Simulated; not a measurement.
LiBr:

```
Br Li
1.0
     0.00000    2.75065    2.75065
     2.75065    0.00000    2.75065
     2.75065    2.75065    0.00000
Br Li
1 1
Cartesian
  2.7506 2.7506 2.7506
  0.0000 0.0000 0.0000
```

- Program: an electronic-structure code
- Task: single point
- Functional: PBE
- Potentials or basis: built-in PAW
- Cutoff: 420 eV (not typed: the program's choice for these potentials)
- k mesh: 8 × 8 × 8
- Occupations: fermi-dirac, width 0.05 eV
- Spin: no spin polarisation

On this cell: pressure 0.1 GPa; largest force zero by symmetry; band gap on the k mesh 4.94 eV, direct.

The same run follows on a disturbed copy (atoms moved at random, drawn with an rms of 0.05 Å):

```
Br Li
1.0
     0.00000    2.75065    2.75065
     2.75065    0.00000    2.75065
     2.75065    2.75065    0.00000
Br Li
1 1
Direct
  0.48086 0.51112 0.50882
  0.01860 0.99315 0.99891
```

Q: What changes?

A: The energy moves by +1.8 meV/atom; pressure 0.3 GPa; largest force 0.060 eV/Å; band gap on the k mesh 4.93 eV, direct.

Forces in eV/Å, atoms in the order of the input:
```
Br  -0.039  0.038  0.026
Li   0.039 -0.038 -0.026
```

Stress tensor (GPa, compression positive):
```
0.28 0.00 0.00
0.00 0.28 0.00
0.00 0.00 0.20
```

Of two timed runs behind this (PBE single point; inputs of 2 atoms), the shorter took 2.1 s of wall time and the longer 9.8 s, on one thread of Intel Xeon at 2.3 GHz. Launch command: `dft run input.yaml --threads 1 --pin off --max-ram 3584MiB --backend cpu --events-out ev --progress --plain --runs-dir out`. The hosts were shared, and the program was a development build.
